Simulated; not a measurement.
# Smearing, entropy and the zero-width energy in Ti$_{2}$O

Level of theory: DFT PBE, scalar-relativistic, plane waves, PAW.

```
CELL_PARAMETERS angstrom
2.91940 0.00000 0.00000
-1.45970 2.52827 0.00000
0.00000 0.00000 4.71300
ATOMIC_POSITIONS crystal
Ti 0.66667 0.33333 0.27874
Ti 0.33333 0.66667 0.72126
O 0.00000 0.00000 0.00000
```

* plane-wave cutoff: 420 eV
* Γ-centred k-mesh: 18×18×10
* spin treatment: unpolarised

The same metal under several smearings of width σ, on one mesh. F is the free energy, TS the smearing's entropy term for the cell of 3 atoms, and E = F + TS. Gaussian occupations are ½ erfc[(ε − μ)/σ], and N counts both spins.

```tsv
rule	σ (eV)	F − F(narrowest) (meV/atom)	TS (meV/cell)
Fermi–Dirac	0.02	-0.152	1.068
Fermi–Dirac	0.2	-22.722	167.737
Fermi–Dirac	0.3	-63.533	492.010
Gaussian	0.02	0.000	0.176
Gaussian	0.1	-0.658	4.181
Gaussian	0.3	-6.366	40.175
```

**Question.** For a density of states N (both spins) that is flat over the smeared range, TS = Nσ²/2 (Gaussian) and (π²/3)Nσ² (Fermi–Dirac). What N does each run give?

**Answer.**
| rule | σ (eV) | N (states/eV a cell) |
| --- | --- | --- |
| Fermi–Dirac | 0.02 | 0.81 |
| Fermi–Dirac | 0.2 | 1.27 |
| Fermi–Dirac | 0.3 | 1.66 |
| Gaussian | 0.02 | 0.88 |
| Gaussian | 0.1 | 0.84 |
| Gaussian | 0.3 | 0.89 |

Equal entropy needs σ_Gauss = π√(2/3) σ_FD = 2.57 σ_FD, so a Fermi–Dirac width acts like a Gaussian one 2.57 times as large. At moderate widths N lies between 0.81 and 0.89, nearly constant, so the density of states is smooth near the Fermi level and the mesh resolves it. At the narrowest widths only the few mesh levels within σ of μ count, so N can scatter there.

**Question.** To second order F = E0 − TS/2 and E = E0 + TS/2. How well does E0 = (E + F)/2 undo the smearing?

**Answer.**
```
       rule  σ (eV) F − E0(narrowest) (meV/atom) (E + F)/2 − E0(narrowest) (meV/atom)
Fermi–Dirac    0.02                         -0.18                                  0.00
Fermi–Dirac     0.2                        -22.75                                  5.21
Fermi–Dirac     0.3                        -63.56                                 18.44
   Gaussian    0.02                         -0.03                                  0.00
   Gaussian     0.1                         -0.69                                  0.01
   Gaussian     0.3                         -6.40                                  0.30
```

At Gaussian 0.3 eV the free energy is off by -6.40 meV/atom and the mean by 0.30. What remains is of order σ⁴ plus the mesh error of the narrowest run, which is no exact reference. Forces and stress are derivatives of F, not of E0, so they keep the σ² error.

7 further runs of this set aren't shown.

The apparent density of states stays nearly constant under Gaussian smearing but climbs to 1.27 and 1.66 states/eV a cell at the two wide Fermi–Dirac settings. This suggests that the Fermi level lies in a shallow valley of the density of states, and that the long Fermi–Dirac tails reach richer regions on one or both sides. In a metal-rich suboxide these are probably Ti 3d bands, since the O 2p states lie well below them. The larger N is therefore an average over a broad window, not a better value at the Fermi level.

The same curvature explains why the averaged energy works for the Gaussian runs yet overshoots by 5.21 and 18.44 meV/atom for the wide Fermi–Dirac ones. Between those two widths the residue grows more slowly than the fourth power of σ, so higher terms already matter and a simple quartic correction would not repair it. The entropy alone cannot tell whether the extra states lie above or below the Fermi level.

Cost: 6 timed runs behind this (PBE single point; inputs of 3 atoms) took 15 to 28 s of wall time each (median 25 s), on one thread of Arm Neoverse V1 or Intel Xeon at 2.5 GHz (Skylake/Cascade Lake). Launch command: `dft run input.yaml --threads 1 --pin off --max-ram 2560MiB --backend cpu --events-out ev --progress --plain --runs-dir out`. The hosts were shared with other jobs. The program was a development build.
